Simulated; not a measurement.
EuCd2P2:

```xyz
5
Lattice="4.3397 0.0000 0.0000 -2.1699 3.7583 0.0000 0.0000 0.0000 7.1326" Properties=species:S:1:pos:R:3 pbc="T T T"
Eu    0.0000    0.0000    0.0000
Cd    0.0000    2.5055    4.5535
Cd    2.1699    1.2528    2.5791
P     0.0000    2.5055    1.7620
P     2.1699    1.2528    5.3707
```

The cell is a database's computed one.

Alike in all runs: program unnamed; functional PBE; potentials or basis built-in PAW; cutoff 420 eV (not typed: the program's choice for these potentials); k mesh 7 × 7 × 4; occupations fermi-dirac, width 0.05 eV.

The same cell was started in several ways:

```csv
start,free energy over the lowest (meV/atom),net moment (μB),site or absolute moments (μB),gap
"collinear spin, random start of up to 3.82 μB",0.0,-6.98,Eu -6.77; Cd -0.00; P +0.02,none (metal or under the smearing width)
no spin polarisation,1431.6,-,-,none (metal or under the smearing width)
"collinear spin, ferromagnetic start of up to 7 μB",0.0,6.98,Eu +6.77; Cd +0.00; P -0.02,none (metal or under the smearing width)
```

Allowing spin polarisation gains 1432 meV/atom. A still lower state may exist.

Caveats: without U or exact exchange the f levels are misplaced, which can close gaps and shift moments and volumes; spin-orbit coupling is left out, which moves the levels of the heavy elements (some runs); a cell with one magnetic atom can't hold antiferromagnetic order, which such compounds often take (some runs).

Time and hardware: 3 timed runs behind this (PBE single point; inputs of 5 atoms) took 12 to 15 s of wall time each, on 2 threads of Arm Neoverse V2. Launch command: `dft run input.yaml --threads 2 --pin off --max-ram 5632MiB --backend cpu --events-out ev --progress --plain --runs-dir out`. The hosts were shared, so the times are rough. The program was a development build.
